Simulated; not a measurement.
Here is a calculation.

The input input.yaml:

```yaml
crystal:
  lattice:
    - [-2.05, 2.05, 2.515]
    - [2.05, -2.05, 2.515]
    - [2.05, 2.05, -2.515]
  atoms:
    - { symbol: Th, position: [0.0, 0.0, 0.0] }
    - { symbol: H, position: [0.25, 0.75, 0.5] }
    - { symbol: H, position: [0.75, 0.25, 0.5] }
hamiltonian:
  xc: pbe
  pseudopotentials: { kind: paw }
kpoints:
  mp_grid: { grid: [9, 9, 9] }
scf:
  occupations: { method: gaussian, width: 0.05 }
output:
  forces: true
  stress: true
  eigenvalues: true
```

Potentials or basis: built-in PAW.

Command:

```sh
$ dft run input.yaml --threads 2 --pin off --max-ram 5632MiB --backend cpu --events-out ev --progress --plain --runs-dir out
```

(1) Estimate the band gap on the k mesh.

(2) Predict the pressure.

Results:

(1) none (metal or under the smearing width).

(2) -3.3 GPa.

Caveat: spin-orbit coupling is left out, which moves the levels of the heavy elements.

Cost: the PBE single point behind this (3 atoms in its input) took 0.94 s on 2 threads of Intel Xeon Platinum 8375C (Ice Lake), with a peak memory of 0.4 GiB. The host was shared, and the program was a development build.
